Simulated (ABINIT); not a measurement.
# DySb (Fm-3m) in ABINIT: single point with PBEsol+U

Aim: the single point of DySb with PBEsol+U.

Everything below comes from runs of ABINIT 10.8.3 (patched build). Logs are shortened: lines on timing, memory, paths and dates and some standing lists are left out, and cuts for length are marked. The log counts tension as positive stress, the text compression.

## (1) The crystal as given

The structure is cubic, space group Fm-3m (No. 225). Conventional cell: a = 6.153 Å, b = 6.153 Å, c = 6.153 Å, α = 90.00°, β = 90.00°, γ = 90.00°. Around Dy (site symmetry m-3m) lie 6 Sb at 3.08 Å. Around Sb (site symmetry m-3m) lie 6 Dy at 3.08 Å.

## (2) Single point, PBEsol+U, collinear spin, ferromagnetic start

run.abi reads:

```
# Pseudopotentials
pp_dirpath "./"
pseudos "Dy.GGA_PBE-JTH.xml, Sb.GGA_PBE-JTH_sp.xml"

# Structure
acell 3*1.0
rprim
     0.0000000000     5.8137424224     5.8137424224
     5.8137424224     0.0000000000     5.8137424224
     5.8137424224     5.8137424224     0.0000000000
ntypat 2
znucl 66 51
natom 2
typat 1 2
xred
     0.0000000000     0.0000000000     0.0000000000
     0.5000000000     0.5000000000     0.5000000000

# Plane-wave basis
ecut 20.0
pawecutdg 40.0
pawxcdev 0

# k points
kptopt 1
ngkpt 6 6 6
nshiftk 1
shiftk 0.0 0.0 0.0

# Exchange and correlation
ixc -116133

# Bands and occupations
nband 21
occopt 3
tsmear 0.05 eV

# Spin
nsppol 2
spinat
     0.0000000000     0.0000000000     5.0000000000
     0.0000000000     0.0000000000     0.0000000000

# DFT+U
usepawu 2
lpawu 3 -1
upawu 7.0 0.0 eV
jpawu 0.5 0.0 eV

# SCF cycle
nstep 100
tolvrs 1.0e-9

# Output
iomode 3
prtwf 0
prtden 0
prteig 0
prtebands 0
enunit 1
```

Potentials or basis: JTH PAW PBE v2.0 sp.

Started as:

```
$ abinit run.abi > log 2>&1
```

run.abo:

```text
.Version 10.8.3 of ABINIT
 Symmetries : space group Fm -3 m (#225); Bravais cF (face-center cubic)
================================================================================
 Values of the parameters that define the memory need of the present run
     intxc =       0    ionmov =       0      iscf =      17    lmnmax =      32
     lnmax =       8     mgfft =      36  mpssoang =       4    mqgrid =    3001
     natom =       2  nloc_mem =       2    nspden =       2   nspinor =       1
    nsppol =       2      nsym =      48    n1xccc =       1    ntypat =       2
    occopt =       3   xclevel =       2
       mpw =        1688          nfft =       46656          nkpt =          16
 PAW method is used; the additional fine FFT grid is defined by:
   mgfftf=        48    nfftf =    110592
================================================================================
================================================================================

--------------------------------------------------------------------------------
------------- Echo of variables that govern the present computation ------------
--------------------------------------------------------------------------------
 -outvars: echo values of preprocessed input variables --------
            acell      1.0000000000E+00  1.0000000000E+00  1.0000000000E+00 Bohr
              amu      1.62500000E+02  1.21753000E+02
             ecut      2.00000000E+01 Hartree
           enunit           1
              ixc     -116133
            jpawu      1.83746611E-02  0.00000000E+00 Hartree
         kptrlatt        6    0    0      0    6    0      0    0    6
          kptrlen      4.93312403E+01
            lpawu           3      -1
            natom           2
            nband          21
            ngfft          36      36      36
          ngfftdg          48      48      48
             nkpt          16
           nspden           2
           nsppol           2
            nstep         100
             nsym          48
           ntypat           2
           occopt           3
        pawecutdg      4.00000000E+01 Hartree
         pawxcdev           0
           prtden           0
        prtebands           0
           prteig           0
            prtwf           0
            rprim      0.0000000000E+00  5.8137424224E+00  5.8137424224E+00
                       5.8137424224E+00  0.0000000000E+00  5.8137424224E+00
                       5.8137424224E+00  5.8137424224E+00  0.0000000000E+00
          spgroup         225
           spinat      0.0000000000E+00  0.0000000000E+00  5.0000000000E+00
                       0.0000000000E+00  0.0000000000E+00  0.0000000000E+00
           tolvrs      1.00000000E-09
           tsmear      1.83746611E-03 Hartree
            typat      1  2
            upawu      2.57245255E-01  0.00000000E+00 Hartree
          usepawu           2
           useylm           1
[... 184 lines left out ...]

 cartesian forces (hartree/bohr) at end:
    1     -0.00000000000000    -0.00000000000000    -0.00000000000000
    2     -0.00000000000000    -0.00000000000000    -0.00000000000000
 frms,max,avg= 0.0000000E+00 0.0000000E+00   0.000E+00  0.000E+00  0.000E+00 h/b

 cartesian forces (eV/Angstrom) at end:
    1     -0.00000000000000    -0.00000000000000    -0.00000000000000
    2     -0.00000000000000    -0.00000000000000    -0.00000000000000
 frms,max,avg= 0.0000000E+00 0.0000000E+00   0.000E+00  0.000E+00  0.000E+00 e/A
 length scales=  1.000000000000  1.000000000000  1.000000000000 bohr
              =  0.529177210544  0.529177210544  0.529177210544 angstroms
 Fermi (or HOMO) energy (eV) =  -8.47528   Average Vxc (eV)=  -9.97989
 Eigenvalues (   eV  ) for nkpt=  16  k points, SPIN UP:
 kpt#   1, nband= 21, wtk=  0.00463, kpt=  0.0000  0.0000  0.0000 (reduced coord)
 -54.01966  -30.12980  -30.12980  -30.12980  -18.13276  -13.01654  -12.03286  -12.03286
 -12.03286   -7.12871   -7.12871   -7.12871   -6.61254   -6.61254   -6.61254   -5.76330
  -5.76330   -5.02950   -5.02950   -5.02950   -4.14265
 prteigrs : prtvol=0 or 1, do not print more k-points.

 Eigenvalues (   eV  ) for nkpt=  16  k points, SPIN DOWN:
 kpt#   1, nband= 21, wtk=  0.00463, kpt=  0.0000  0.0000  0.0000 (reduced coord)
 -54.63267  -30.57499  -30.57499  -30.57499  -18.11178  -12.04905  -11.38326  -11.38326
 -11.38326   -8.43792   -8.43792   -8.43792   -7.05754   -7.05754   -7.05754   -6.73638
  -6.73638   -6.73638   -5.86764   -5.86764   -4.18882
 prteigrs : prtvol=0 or 1, do not print more k-points.

--- !EnergyTerms
iteration_state     : {dtset: 1, }
comment             : Components of total free energy in Hartree
kinetic             :  1.30670991325438E+01
hartree             :  4.59454159889527E+01
xc                  : -9.40607137230082E+00
Ewald energy        : -9.31634393588030E+01
psp_core            :  1.71783228316643E+01
local_psp           : -1.05846504550208E+02
PAW spherical_terms : -2.34935849234693E+01
internal            : -1.55718762251620E+02
'-kT*entropy'       : -3.35672090817016E-03
total_energy        : -1.55722118972529E+02
total_energy_eV     : -4.23741472640408E+03
...

--- !EnergyTermsDC
iteration_state     : {dtset: 1, }
comment             : '"Double-counting" decomposition of free energy'
band_energy         : -1.79553128332968E+01
Ewald energy        : -9.31634393588030E+01
psp_core            :  1.71783228316643E+01
xc_dc               : -4.59832698051217E+01
PAW spherical_terms : -1.57950524766374E+01
internal            : -1.55718751642195E+02
'-kT*entropy'       : -3.35672090817016E-03
total_energy_dc     : -1.55722108363103E+02
total_energy_dc_eV  : -4.23741443770690E+03
...

--- !EnergyTermsWithPAWCore
iteration_state     : {dtset: 1, }
comment             : 'Components of total free energy, including PAW core contributions'
Total energy        : -1.86325070148214E+04
Total energy DC     : -1.86325070042120E+04
Total energy (eV)   : -5.07016345111255E+05
Total energy DC (eV): -5.07016344822558E+05
...

 Cartesian components of stress tensor (hartree/bohr^3)
  sigma(1 1)= -3.24893652E-05  sigma(3 2)=  0.00000000E+00
  sigma(2 2)= -3.24893652E-05  sigma(3 1)=  0.00000000E+00
  sigma(3 3)= -3.24893652E-05  sigma(2 1)=  0.00000000E+00

-Cartesian components of stress tensor (GPa)         [Pressure=  9.5587E-01 GPa]
- sigma(1 1)= -9.55870127E-01  sigma(3 2)=  0.00000000E+00
- sigma(2 2)= -9.55870127E-01  sigma(3 1)=  0.00000000E+00
- sigma(3 3)= -9.55870127E-01  sigma(2 1)=  0.00000000E+00

== END DATASET(S) ==============================================================
================================================================================

 -outvars: echo values of variables after computation  --------
            acell      1.0000000000E+00  1.0000000000E+00  1.0000000000E+00 Bohr
           etotal     -1.5572210836E+02
            fcart     -0.0000000000E+00 -0.0000000000E+00 -0.0000000000E+00
                      -0.0000000000E+00 -0.0000000000E+00 -0.0000000000E+00
            rprim      0.0000000000E+00  5.8137424224E+00  5.8137424224E+00
                       5.8137424224E+00  0.0000000000E+00  5.8137424224E+00
                       5.8137424224E+00  5.8137424224E+00  0.0000000000E+00
           strten     -3.2489365236E-05 -3.2489365236E-05 -3.2489365236E-05
                       0.0000000000E+00  0.0000000000E+00  0.0000000000E+00
           xangst      0.0000000000E+00  0.0000000000E+00  0.0000000000E+00
                       3.0764999979E+00  3.0764999979E+00  3.0764999979E+00
             xred      0.0000000000E+00  0.0000000000E+00  0.0000000000E+00
                       5.0000000000E-01  5.0000000000E-01  5.0000000000E-01
 Calculation completed.
```

Wall time 3.7 min (1 thread of Arm Neoverse V2, shared host); peak memory 0.18 GiB.

What came out:

```
Free energy                                           : -4237.4144 eV
Pressure                                              : 1.0 GPa
Band gap on the k mesh                                : none (metal or under the smearing width)
Net moment                                            : -1.28 μB per cell
Site moments                                          : Dy -1.32; Sb +0.04 μB
Valence electrons inside the program's atomic spheres : Dy 17.61; Sb 2.44
```

Levels at points of the mesh, in eV from the Fermi level:
Spin up:
| k point | band 9 | band 10 | band 11 | band 12 | band 13 | band 14 | band 15 | band 16 |
| --- | --- | --- | --- | --- | --- | --- | --- | --- |
| (0.00, 0.00, 0.00) | -3.56 | 1.35 | 1.35 | 1.35 | 1.86 | 1.86 | 1.86 | 2.71 |
| (0.50, 0.00, 0.00) | -3.47 | -3.44 | -1.33 | -1.33 | 3.29 | 3.29 | 3.45 | 4.04 |
| (0.50, 0.50, 0.00) | -3.47 | -2.33 | -0.19 | -0.19 | 0.07 | 3.34 | 3.35 | 3.50 |
Spin down:
| k point | band 10 | band 11 | band 12 | band 13 | band 14 | band 15 | band 16 | band 17 | band 18 | band 19 |
| --- | --- | --- | --- | --- | --- | --- | --- | --- | --- | --- |
| (0.00, 0.00, 0.00) | 0.04 | 0.04 | 0.04 | 1.42 | 1.42 | 1.42 | 1.74 | 1.74 | 1.74 | 2.61 |
| (0.50, 0.00, 0.00) | -2.79 | -1.34 | -1.34 | -0.03 | -0.03 | 0.04 | 4.01 | 4.01 | 4.02 | 4.12 |
| (0.50, 0.50, 0.00) | -2.36 | -0.48 | -0.48 | -0.02 | -0.02 | 0.40 | 0.40 | 3.26 | 3.64 | 4.76 |

Eigenvalues of the final occupation matrices:
| site | spin | trace | eigenvalues |
| --- | --- | --- | --- |
| atom 1 | 1 | 3.95 | 0.00 0.00 0.00 0.99 0.99 0.99 0.99 |
| atom 1 | 2 | 5.26 | 0.44 0.44 0.44 0.98 0.98 0.98 0.99 |

Caveat: Libxc's GGAs can fail where the two spin gradients oppose each other; the magnetic or orbital state may not be the lowest; the PAW data sets were made with another functional, which shifts forces and pressure a little; spin-orbit coupling is left out, which moves the levels of the heavy elements; this set keeps more shells in the core, which shifts pressures and gaps; the moment fell far below its start of 5 μB, so a state of higher moment may lie lower in energy. The state reached can hang on the start; a lower one may exist.
